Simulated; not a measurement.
Independent-particle absorption of Cs₂LiInCl₆ (Fm-3m, a = 10.494 Å, b = 10.494 Å, c = 10.494 Å, α = 90.00°, β = 90.00°, γ = 90.00°), no local fields or excitons, 0.1 eV broadening. All numbers below come from DFT PBE, scalar-relativistic, plane waves, PAW.

Settings: cutoff 420 eV, Γ-centred mesh 4×4×4 on the computed 10-atom cell, Gaussian smearing of 0.02 eV; no spin polarisation. The spectrum is summed on a 6×6×6 mesh.

```
Cs Li In Cl
1.0
     0.00000    5.24677    5.24677
     5.24677    0.00000    5.24677
     5.24677    5.24677    0.00000
Cs Li In Cl
2 1 1 6
Direct
  0.75000 0.75000 0.75000
  0.25000 0.25000 0.25000
  0.50000 0.50000 0.50000
  0.00000 0.00000 0.00000
  0.75561 0.24439 0.24439
  0.24439 0.24439 0.75561
  0.24439 0.75561 0.75561
  0.24439 0.75561 0.24439
  0.75561 0.24439 0.75561
  0.75561 0.75561 0.24439
```

photon energy (eV), ε2,xx and a bar:
```
      0.0       0.00
      0.4       0.00
      0.8       0.00
      1.2       0.00
      1.6       0.00
      2.0       0.00
      2.4       0.00
      2.8       0.00
      3.2       0.41 ###
      3.6       0.77 #####
      4.0       1.07 #######
      4.4       0.78 #####
      4.8       0.17 #
      5.2       0.17 #
      5.6       2.35 ################
      6.0       1.92 #############
      6.4       2.68 ###################
      6.8       2.33 ################
      7.2       3.03 #####################
      7.6       4.04 ############################
      8.0       4.16 #############################
      8.4       3.28 #######################
      8.8       4.15 #############################
      9.2       4.30 ##############################
      9.6       3.09 ######################
     10.0       3.46 ########################
     10.4       2.43 #################
     10.8       2.33 ################
     11.2       1.83 #############
     11.6       4.05 ############################
     12.0       2.65 ##################
     12.4       2.34 ################
     12.8       2.56 ##################
     13.2       3.35 #######################
     13.6       3.26 #######################
     14.0       3.70 ##########################
```

The strongest peak lies near 7.8 eV. ε∞ (xx, yy, zz) = 3.4, 3.4, 3.4.

Cost: 1 run of about 4.1 core-minutes, on AMD EPYC (Zen 3) (shared hosts).